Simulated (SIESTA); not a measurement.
Wanted: the native input for a SIESTA 5.4.2 run.

- Task: relaxation of cell and atoms
- Functional: vdW-DF2
- Potentials or basis: PseudoDojo 0.4 standard (PBE files)
- Basis: DZP (energy shift 0.003 Ry; two zetas on semicore shells)
- Grid cutoff: 800 Ry
- Energy shift: 0.003 Ry
- k mesh: 7 × 7 × 7
- Occupations: fermi-dirac, width 0.05 eV
- Spin: no spin polarisation
- optimiser: Broyden
- force tolerance: 0.01 eV/Å

The system is Li2O.

```xyz
3
Lattice="0.0000 2.3269 2.3269 2.3269 0.0000 2.3269 2.3269 2.3269 0.0000" Properties=species:S:1:pos:R:3 pbc="T T T"
O     0.0000    0.0000    0.0000
Li    1.1634    1.1634    1.1634
Li    3.4903    3.4903    3.4903
```

The cell comes from a database or a generator and needn't be the stable form of this composition.

The input as run:

Li2O.fdf

```
SystemName                      Li2O
SystemLabel                     Li2O
NumberOfSpecies                 2
NumberOfAtoms                   3
%block ChemicalSpeciesLabel
  1   8 O
  2   3 Li
%endblock ChemicalSpeciesLabel

LatticeConstant                 1.0 Ang
%block LatticeVectors
     0.0000000000     2.3268543819     2.3268543819
     2.3268543819     0.0000000000     2.3268543819
     2.3268543819     2.3268543819     0.0000000000
%endblock LatticeVectors
AtomicCoordinatesFormat         Ang
%block AtomicCoordinatesAndAtomicSpecies
     0.0000000000     0.0000000000     0.0000000000  1
     1.1634271910     1.1634271910     1.1634271910  2
     3.4902815728     3.4902815728     3.4902815728  2
%endblock AtomicCoordinatesAndAtomicSpecies

%block kgrid.MonkhorstPack
    7   0   0  0.0
    0   7   0  0.0
    0   0   7  0.0
%endblock kgrid.MonkhorstPack
XC.Functional                   VDW
XC.Authors                      LMKLL
PAO.BasisSize                   DZP
PAO.EnergyShift                 0.003 Ry
Mesh.Cutoff                     800 Ry
OccupationFunction              FD
ElectronicTemperature           0.05 eV
MaxSCFIterations                120
SCF.MustConverge                false
SCF.Mixer.Method                Pulay
SCF.Mixer.Weight                0.25
SCF.Mixer.History               8
SCF.DM.Tolerance                5.0e-05
SCF.H.Tolerance                 1.0e-03 eV
WriteForces                     true
Charge.Mulliken                 end
MD.TypeOfRun                    Broyden
MD.Steps                        40
MD.MaxForceTol                  0.01 eV/Ang
MD.MaxDispl                     0.1 Ang
WriteCoorStep                   true
AtomCoorFormatOut               Fractional
MD.VariableCell                 true
MD.MaxStressTol                 0.1 GPa
%block PAO.PolarizationScheme
  Li non-perturbative
%endblock PAO.PolarizationScheme
%block PAO.Basis
  Li 3
  n=1 0 2
    2.782 0.000
  n=2 0 2
    9.500 0.000
  n=2 1 1
    9.500
%endblock PAO.Basis
```

Potentials or basis: PseudoDojo 0.4 standard (PBE files), DZP (energy shift 0.003 Ry; two zetas on semicore shells).

Launch:

```bash
$ siesta < Li2O.fdf > Li2O.out 2>&1
```

Results of the run:

- Relaxed volume: 8.69 Å³/atom
- Relaxed cell: a = 3.329 Å, b = 3.329 Å, c = 3.329 Å, α = 60.01°, β = 60.01°, γ = 60.01°
- Space group after relaxing (to 0.05 Å): Fm-3m (No. 225)
- Energy gained by relaxing: 2.5 meV/atom
- Ionic steps: 5
- Pressure after relaxing: 0.0 GPa
- Band gap on the k mesh: 5.24 eV, direct

Caveat: the potentials were made for another functional, which shifts forces and pressure; an odd mesh through Γ misses points on the zone boundary, where band edges often lie; the basis of atomic orbitals isn't converged, which shifts pressures, moduli and gaps.

Wall time 3.3 min on 1 thread of Intel(R) Xeon(R) 6975P-C (Granite Rapids), on a shared host, peak memory 0.41 GiB.
